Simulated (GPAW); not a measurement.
# AgCl (Chlorargyrite) (Fm-3m) in GPAW: a series of runs, part 2 of 2

GPAW 26.7.0.

### Step 4. Relaxation of cell and atoms, PBEsol, target pressure 20 GPa, at which the enthalpy is minimised

run.py

```python
from ase import Atoms
from ase.filters import FrechetCellFilter
from ase.io import write
from ase.optimize import BFGS
from ase.units import GPa
from gpaw import GPAW, PW, setup_paths

setup_paths.insert(0, '.')

atoms = Atoms(['Ag', 'Cl'],
              cell=[[0.0, 2.735, 2.735],
                    [2.735, 0.0, 2.735],
                    [2.735, 2.735, 0.0]],
              scaled_positions=[[0.0, 0.0, 0.0],
                                [0.5, 0.5, 0.5]],
              pbc=True)

calc = GPAW(mode=PW(600),
            xc='PBEsol',
            kpts={'size': (8, 8, 8), 'gamma': True},
            occupations={'name': 'fermi-dirac', 'width': 0.05},
            nbands=23,
            convergence={'density': 1e-05, 'forces': 0.0001},
            maxiter=150,
            txt='gpaw.txt')
atoms.calc = calc
opt = BFGS(FrechetCellFilter(atoms, scalar_pressure=20 * GPa), trajectory='relax.traj', logfile='-')
done = opt.run(fmax=0.02, steps=60)
calc.write('gs.gpw')
write('result.traj', atoms)
print('Converged:', done)
print('Cell:', atoms.cell.cellpar().round(4))
print('Volume:', round(atoms.get_volume(), 4))
print(atoms.get_scaled_positions().round(5))
```

Command:

```
gpaw-setup -f PBEsol Ag Cl
OMP_NUM_THREADS=1 python run.py
```

It converged, with:

```yaml
Free_energy: -5.7749 eV
Relaxed_volume: 16.50 Å³/atom
Relaxed_cell: a = 3.600 Å, b = 3.600 Å, c = 3.600 Å, α = 60.00°, β = 60.00°, γ = 60.00°
Space_group_after_relaxing_to_0.05_Å: Fm-3m (No. 225)
Energy_change_on_relaxing_the_enthalpy_is_what_falls: +190.5 meV/atom
Ionic_steps: 5
Pressure_after_relaxing: 19.9 GPa
Band_gap_on_the_k_mesh: 0.81 eV, indirect (least direct gap 3.12 eV)
```

The path:
```tsv
step	energy change (eV)	largest force (eV/Å)	pressure (GPa)	volume (Å³)
1	0.0000	0.0000	-0.58	40.92
2	0.0164	0.0000	2.94	38.68
3	0.5961	0.0000	27.40	31.54
4	0.3485	0.0000	18.75	33.27
5	0.3809	0.0000	19.94	33.00
```

Final structure:
```cif
data_structure
_symmetry_space_group_name_H-M 'P 1'
_symmetry_Int_Tables_number 1
_cell_length_a 3.6004
_cell_length_b 3.6004
_cell_length_c 3.6004
_cell_angle_alpha 60.000
_cell_angle_beta 60.000
_cell_angle_gamma 60.000
_cell_volume 33.00
loop_
_atom_site_label
_atom_site_type_symbol
_atom_site_fract_x
_atom_site_fract_y
_atom_site_fract_z
_atom_site_occupancy
Ag1 Ag 0.00000 0.00000 0.00000 1
Cl1 Cl 0.50000 0.50000 0.50000 1
```

Levels at points of the mesh, in eV from the valence-band top:
```csv
k point,band 10,band 11,band 12,band 13,band 14,band 15
"(0.00, 0.00, 0.00)",-3.53,-3.53,-3.53,0.81,10.37,10.37
"(0.50, 0.50, 0.00)",-2.97,-2.97,-2.59,1.65,7.40,9.36
"(0.50, 0.50, 0.50)",-2.68,0.00,0.00,3.12,6.74,6.74
```

Caveat: the real-space grid changes only in steps as the cell moves; the volume moved by over 15 % at a fixed basis, so the end points are rough. A hybrid or GW would open this gap; PBEsol tends to underestimate it.

### Step 5. Relaxation of cell and atoms, PBEsol, target pressure 30 GPa, at which the enthalpy is minimised

run.py: that of step 4 with these lines changed.

```diff
@@ -26,3 +26,3 @@
 atoms.calc = calc
-opt = BFGS(FrechetCellFilter(atoms, scalar_pressure=20 * GPa), trajectory='relax.traj', logfile='-')
+opt = BFGS(FrechetCellFilter(atoms, scalar_pressure=30 * GPa), trajectory='relax.traj', logfile='-')
 done = opt.run(fmax=0.02, steps=60)
```

Potentials or basis: PAW data sets generated in the run's folder for this functional, pw.

Command:

```
gpaw-setup -f PBEsol Ag Cl
OMP_NUM_THREADS=1 python run.py
```

gpaw.txt:

```text
__  _  _
 | _ |_)|_||  |
 |__||  | ||/\| - 26.7.0

Input parameters:
  mode=PW(ecut=600.0),
  convergence={'density': 1e-05, 'forces': 0.0001},
  kpts=MonkhorstPack(size=(8, 8, 8), gamma=True),
  maxiter=150,
  nbands=23,
  occupations=Occupations(name='fermi-dirac', width=0.05),
  xc=XC(name='PBEsol')

Diagonalizing LCAO Hamiltonian
Converting LCAO to pw mode

                Cl

       Ag

Atoms  # Å, Bohr magnetons
|   | symbol |        x |        y |        z |    initial magnetic moments |
|---|--------|----------|----------|----------|-----------------------------|
| 0 |     Ag | 0.000000 | 0.000000 | 0.000000 | ( 0.0000,  0.0000,  0.0000) |
| 1 |     Cl | 2.735000 | 2.735000 | 2.735000 | ( 0.0000,  0.0000,  0.0000) |

Unit cell  # Å
| periodic |        x |        y |        z |  lengths |    angles |
|----------|----------|----------|----------|----------|-----------|
|      yes | 0.000000 | 2.735000 | 2.735000 | 3.867874 | 60.000000 |
|      yes | 2.735000 | 0.000000 | 2.735000 | 3.867874 | 60.000000 |
|      yes | 2.735000 | 2.735000 | 0.000000 | 3.867874 | 60.000000 |

Number of symmetries: 48
Symmetry operations  # r_c * U_cc + t_c -> r_c
|    | kind |            matrix            |
|----|------|------------------------------|
|  0 |  σ   |  1, 0, 0,  1, 0,-1,  1,-1, 0 |
|  1 |  C2  |  1, 0, 0,  1,-1, 0,  1, 0,-1 |
|  2 |  E   |  1, 0, 0,  0, 1, 0,  0, 0, 1 |
|  3 |  σ   |  1, 0, 0,  0, 0, 1,  0, 1, 0 |
|  4 |  C4  |  1, 0,-1,  1, 0, 0,  1,-1, 0 |
|  5 |  S6  |  1, 0,-1,  1,-1, 0,  1, 0, 0 |
|  6 |  σ   |  1, 0,-1,  0, 1,-1,  0, 0,-1 |
|  7 |  C3  |  1, 0,-1,  0, 0,-1,  0, 1,-1 |
|  8 |  S6  |  1,-1, 0,  1, 0, 0,  1, 0,-1 |
|  9 |  C4  |  1,-1, 0,  1, 0,-1,  1, 0, 0 |
| 10 |  C3  |  1,-1, 0,  0,-1, 1,  0,-1, 0 |
| 11 |  σ   |  1,-1, 0,  0,-1, 0,  0,-1, 1 |
| 12 |  σ   |  0, 1, 0,  1, 0, 0,  0, 0, 1 |
| 13 |  C4  |  0, 1, 0,  0, 1,-1, -1, 1, 0 |
[... 527 lines left out ...]
               Cl

       Ag

Atoms  # Å, Bohr magnetons
|   | symbol |         x |        y |         z |    initial magnetic moments |
|---|--------|-----------|----------|-----------|-----------------------------|
| 0 |     Ag | -0.000000 | 0.000000 | -0.000000 | ( 0.0000,  0.0000,  0.0000) |
| 1 |     Cl |  2.445783 | 2.445783 |  2.445783 | ( 0.0000,  0.0000,  0.0000) |

Unit cell  # Å
| periodic |        x |         y |         z |  lengths |    angles |
|----------|----------|-----------|-----------|----------|-----------|
|      yes | 0.000000 |  2.445783 |  2.445783 | 3.458860 | 60.000000 |
|      yes | 2.445783 | -0.000000 |  2.445783 | 3.458860 | 60.000000 |
|      yes | 2.445783 |  2.445783 | -0.000000 | 3.458860 | 60.000000 |

Number of symmetries: 48
Symmetry operations  # r_c * U_cc + t_c -> r_c
|    | kind |            matrix            |
|----|------|------------------------------|
|  0 |  σ   |  1, 0, 0,  1, 0,-1,  1,-1, 0 |
|  1 |  C2  |  1, 0, 0,  1,-1, 0,  1, 0,-1 |
|  2 |  E   |  1, 0, 0,  0, 1, 0,  0, 0, 1 |
|  3 |  σ   |  1, 0, 0,  0, 0, 1,  0, 1, 0 |
|  4 |  C4  |  1, 0,-1,  1, 0, 0,  1,-1, 0 |
|  5 |  S6  |  1, 0,-1,  1,-1, 0,  1, 0, 0 |
|  6 |  σ   |  1, 0,-1,  0, 1,-1,  0, 0,-1 |
|  7 |  C3  |  1, 0,-1,  0, 0,-1,  0, 1,-1 |
[... 538 lines left out ...]
Atoms  # Å, Bohr magnetons
|   | symbol |         x |         y |         z |    initial magnetic moments |
|---|--------|-----------|-----------|-----------|-----------------------------|
| 0 |     Ag | -0.000000 | -0.000000 | -0.000000 | ( 0.0000,  0.0000,  0.0000) |
| 1 |     Cl |  2.496869 |  2.496869 |  2.496869 | ( 0.0000,  0.0000,  0.0000) |

Unit cell  # Å
| periodic |        x |         y |        z |  lengths |    angles |
|----------|----------|-----------|----------|----------|-----------|
|      yes | 0.000000 |  2.496869 | 2.496869 | 3.531106 | 60.000000 |
|      yes | 2.496869 | -0.000000 | 2.496869 | 3.531106 | 60.000000 |
|      yes | 2.496869 |  2.496869 | 0.000000 | 3.531106 | 60.000000 |

Number of symmetries: 48
Symmetry operations  # r_c * U_cc + t_c -> r_c
|    | kind |            matrix            |
|----|------|------------------------------|
|  0 |  σ   |  1, 0, 0,  1, 0,-1,  1,-1, 0 |
|  1 |  C2  |  1, 0, 0,  1,-1, 0,  1, 0,-1 |
|  2 |  E   |  1, 0, 0,  0, 1, 0,  0, 0, 1 |
|  3 |  σ   |  1, 0, 0,  0, 0, 1,  0, 1, 0 |
|  4 |  C4  |  1, 0,-1,  1, 0, 0,  1,-1, 0 |
|  5 |  S6  |  1, 0,-1,  1,-1, 0,  1, 0, 0 |
|  6 |  σ   |  1, 0,-1,  0, 1,-1,  0, 0,-1 |
|  7 |  C3  |  1, 0,-1,  0, 0,-1,  0, 1,-1 |
|  8 |  S6  |  1,-1, 0,  1, 0, 0,  1, 0,-1 |
|  9 |  C4  |  1,-1, 0,  1, 0,-1,  1, 0, 0 |
| 10 |  C3  |  1,-1, 0,  0,-1, 1,  0,-1, 0 |
| 11 |  σ   |  1,-1, 0,  0,-1, 0,  0,-1, 1 |
| 12 |  σ   |  0, 1, 0,  1, 0, 0,  0, 0, 1 |
| 13 |  C4  |  0, 1, 0,  0, 1,-1, -1, 1, 0 |
[... 231 lines left out ...]
Stress tensor  # eV/Ang^3
|         x |         y |         z |
|-----------|-----------|-----------|
| -0.186285 |  0.000000 | -0.000000 |
|  0.000000 | -0.186285 | -0.000000 |
| -0.000000 | -0.000000 | -0.186285 |

Forces  # eV/Ang
|       x |        y |        z |
|---------|----------|----------|
| 0.00000 |  0.00000 |  0.00000 |  # Ag   0
| 0.00000 | -0.00000 | -0.00000 |  # Cl   1

# Writing to gs.gpw (mode='')
```

Results:

- Free energy: -5.4860 eV
- Relaxed volume: 15.57 Å³/atom
- Relaxed cell: a = 3.531 Å, b = 3.531 Å, c = 3.531 Å, α = 60.00°, β = 60.00°, γ = 60.00°
- Space group after relaxing (to 0.05 Å): Fm-3m (No. 225)
- Energy change on relaxing (the enthalpy is what falls): +334.9 meV/atom
- Ionic steps: 5
- Pressure after relaxing: 29.8 GPa
- Band gap on the k mesh: 0.89 eV, indirect (least direct gap 2.86 eV)

Step by step:
```
step  energy change (eV)  largest force (eV/Å)  pressure (GPa)  volume (Å³)
   1              0.0000                0.0000           -0.58        40.92
   2              0.0429                0.0000            5.05        37.63
   3              1.0949                0.0000           43.35        29.26
   4              0.6029                0.0000           27.62        31.50
   5              0.6698                0.0000           29.85        31.13
```

Final structure:
```
Ag Cl
1.0
     0.00000    2.49687    2.49687
     2.49687    0.00000    2.49687
     2.49687    2.49687    0.00000
Ag Cl
1 1
Cartesian
  0.0000 0.0000 0.0000
  2.4969 2.4969 2.4969
```

Caveat: the real-space grid changes only in steps as the cell moves; the volume moved by over 15 % at a fixed basis, so the end points are rough.

### Step 6. Overview

```csv
cell,target pressure,gap on the mesh (eV),pressure (GPa)
relaxed to 5 GPa,5 GPa,0.71,4.9
relaxed to 10 GPa,10 GPa,0.74,10.0
relaxed to 20 GPa,20 GPa,0.81,19.9
relaxed to 30 GPa,30 GPa,0.89,29.8
```

Alike in all rows: task relaxation of cell and atoms; level PBEsol; potentials or basis PAW data sets generated in the run's folder for this functional, pw; no spin polarisation; k mesh 8 × 8 × 8; cutoff (eV) 600; smearing fermi-dirac 0.05 eV.

Caveats: the real-space grid changes only in steps as the cell moves; the volume moved by over 15 % at a fixed basis, so the end points are rough (some runs).

Total energies depend on the potentials used, so only differences within one code and one set of settings carry meaning.
